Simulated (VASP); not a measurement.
ScIn3:

```xyz
4
Lattice="4.4600 0.0000 0.0000 0.0000 4.4600 0.0000 0.0000 0.0000 4.4600" Properties=species:S:1:pos:R:3 pbc="T T T"
In    2.2300    2.2300    0.0000
In    2.2300    0.0000    2.2300
In    0.0000    2.2300    2.2300
Sc    0.0000    0.0000    0.0000
```

```yaml
Program: VASP 6.6.1
Task: single point
Functional: PBE
Potentials_or_basis: VASP PAW PBE potentials, release 64 (In_d, Sc_sv)
Cutoff: 900 eV
k_mesh: 9 × 9 × 9
Occupations: methfessel-paxton, width 0.05 eV
Spin: no spin polarisation
```

On this cell: pressure 3.5 GPa; largest force zero by symmetry; band gap on the k mesh none (metal or under the smearing width).

The same run follows on a disturbed copy (grid = ENCUT=900 k=9x9x9 ISMEAR=1 SIGMA=0.05 PREC=Accurate EDIFF=1e-08 LREAL=False ADDGRID=False LASPH=True; atoms moved at random, drawn with an rms of 0.1 Å):

```
CELL_PARAMETERS angstrom
4.46000 0.00000 0.00000
0.00000 4.46000 0.00000
0.00000 0.00000 4.46000
ATOMIC_POSITIONS crystal
In 0.50998 0.50506 0.99854
In 0.52078 0.00789 0.48931
In 0.99450 0.50501 0.50343
Sc 0.00988 0.99249 0.99265
```

**Question.** What does the disturbed cell give?

**Answer.** The energy (extrapolated to zero smearing) moves by +9.4 meV/atom; pressure 3.7 GPa; largest force 0.487 eV/Å; band gap on the k mesh none (metal or under the smearing width).

Forces in eV/Å, atoms in the order of the input:
```
In  -0.213 -0.115 -0.041
In  -0.387 -0.049  0.094
In   0.455 -0.113 -0.133
Sc   0.146  0.276  0.081
```

Stress tensor (GPa, compression positive):
```
3.69 0.02 0.00
0.02 3.79 0.06
0.00 0.06 3.67
```

Of two timed runs behind this (PBE single point; inputs of 4 atoms), the shorter took 3.9 min of wall time and the longer 34 min, on one MPI rank of Intel Xeon Platinum 8488C (Sapphire Rapids). Launch command: `mpirun -np 1 vasp_std > vasp.out`. The hosts were shared, so the times are rough.
